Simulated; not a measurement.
Runs of the program on WN2. The structure is trigonal, space group R-3m (No. 166). The conventional cell has a = 2.890 Å, b = 2.890 Å, c = 16.400 Å, α = 90.00°, β = 90.00°, γ = 120.00°. W (site symmetry -3m) is surrounded by 6 W at 2.89 Å and 8 N at 2.90 to 3.06 Å. N (site symmetry 3m) has 3 N at 1.70 Å as nearest neighbours.

```tsv
task	level	cutoff (eV)	points for each segment of the path	gap on the mesh (eV)	pressure (GPa)	largest force (eV/Å)
single point	B3LYP	420	-	none	(a)	1.10
band structure	HSE06	420	4	none	-25.4	1.07
band structure	HSEsol	420	4	none	-29.1	0.98
single point	PBE0	420	-	none	-25.6	1.12
single point	r2SCAN0	500	-	none	-27.5	1.27
band structure	HSE03	420	4	none	(b)	(c)
single point	HF	420	-	none	-23.6	2.62
single point	PBEsol0	420	-	none	-29.6	0.98
```

Alike in all rows: potentials or basis built-in PAW; no spin polarisation; cell as given; k mesh 6 × 6 × 6; smearing fermi-dirac 0.05 eV; the mesh is coarse, so values aren't converged.

Question: Fill in the values left out.

Answer: (a) -18.3; (b) -24.9; (c) 1.00.

Caveats: all runs use coarse meshes; the PAW data sets come from PBE, with cores solved anew for the run's functional, which leaves a small shift of forces and pressure; the thresholds are loose for stress; so large a pressure means that the cell lies far from this level's equilibrium, or that cutoff or potentials fall short (some runs); forces of over 1 eV/Å show positions far from the minimum, so gaps and moduli don't describe the material at rest (some runs); spin-orbit coupling is left out, which moves the levels of the heavy elements (some runs); the pressure on the cell as given is tens of GPa (some runs).

A k mesh can miss the band edges, and the runs leave out spin-orbit coupling on W.

A gap of «none» marks a metal or a gap under the smearing width.

Timing: 8 timed runs behind this (inputs of 3 atoms) took 25 to 69 s of wall time each (median 41 s), on one NVIDIA H100 GPU, with 2 threads of AMD EPYC 7R13 (Zen 3). For example: PBE0 single point, 25 s; r2SCAN0 single point, 32 s; B3LYP single point, 39 s; HF single point, 44 s; HSEsol band structure, 57 s; HSE06 band structure, 69 s. The times give a sense of scale, and aren't a controlled comparison. The hosts were shared, and the program was a development build.
